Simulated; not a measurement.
**BaBiClO2: a single-point run**

The task is a single-point run on BaBiClO2. The structure is shown as the input types it.

Computed with an electronic-structure code (density functional or hybrid calculation with the settings of its input, plane waves (as first typed), unless a step's input says otherwise).

## 1. The structure to begin with

It takes space group I4mm (No. 107, tetragonal). Conventional cell: a = 4.008 Å, b = 4.008 Å, c = 13.133 Å, α = 90.00°, β = 90.00°, γ = 90.00°. Ba (site symmetry 4mm) has 4 O at 2.59 Å and 4 Cl at 3.27 Å as nearest neighbours. Bi (site symmetry 4mm) has 4 O at 2.22 Å as nearest neighbours. Cl (site symmetry 4mm) has 4 Ba at 3.27 Å and 4 Bi at 3.67 Å as nearest neighbours. O (site symmetry 2mm) is surrounded by 2 Bi at 2.22 Å and 2 Ba at 2.59 Å.

Structure file:

```cif
data_structure
_symmetry_space_group_name_H-M 'I4mm'
_symmetry_Int_Tables_number 107
_cell_length_a 4.0083
_cell_length_b 4.0083
_cell_length_c 13.1334
_cell_angle_alpha 90.000
_cell_angle_beta 90.000
_cell_angle_gamma 90.000
_cell_volume 211.01
loop_
_atom_site_label
_atom_site_type_symbol
_atom_site_symmetry_multiplicity
_atom_site_Wyckoff_symbol
_atom_site_fract_x
_atom_site_fract_y
_atom_site_fract_z
_atom_site_occupancy
Ba1 Ba 2 a 0.50000 0.50000 0.36467 1
Bi1 Bi 2 a 0.00000 0.00000 0.16687 1
Cl1 Cl 2 a 0.00000 0.00000 0.48879 1
O1 O 4 b 0.00000 0.50000 0.23983 1
```

## 2. The run

File input.yaml:

```yaml
crystal:
  lattice:
    - [-2.0041491325, 2.0041491325, 6.5667172232]
    - [2.0041491325, -2.0041491325, 6.5667172232]
    - [2.0041491325, 2.0041491325, -6.5667172232]
  atoms:
    - { symbol: Ba, position: [0.8646686162, 0.8646686162, 0.0] }
    - { symbol: Bi, position: [0.1668735586, 0.1668735586, 0.0] }
    - { symbol: Cl, position: [0.4887895388, 0.4887895388, 0.0] }
    - { symbol: O, position: [0.7398336432, 0.2398336432, 0.5] }
    - { symbol: O, position: [0.2398336432, 0.7398336432, 0.5] }
kpoints:
  mp_grid: { grid: [6, 6, 6] }
hamiltonian:
  xc: pbesol
scf:
  occupations: { method: fixed }
  n_extra_bands: 5
  max_iter: 54
output:
  forces: true
  stress: true
  eigenvalues: true
basis:
  ecutwfc: 120
```

On the command line:

```console
> dft run input.yaml --threads 4 --pin off --max-ram 4608MiB --backend cpu --events-out ev --progress --plain --runs-dir out
```

**Question.** How will this run end, and is anything wrong with its input?

The program finished normally, with warnings (cutoff below recommended, metallic iterate). It gives a largest force of 2.4 eV/Å, which is large; a structure far from rest gives such values too, whatever the setting.

Look at the input: basis.ecutwfc is 120. With so few plane waves the basis is incomplete by a wide margin. The potentials' recommended cutoff is 420 eV.

The test: delete basis.ecutwfc (the default then holds).

Time and hardware: of two timed runs behind this (inputs of 5 atoms), the shorter took 1.6 s of wall time and the longer 4.7 s, on 4 threads of Arm Neoverse N1. Among them: PBEsol single point, 4.7 s. The hosts were shared, so the times are rough. The program was a development build.
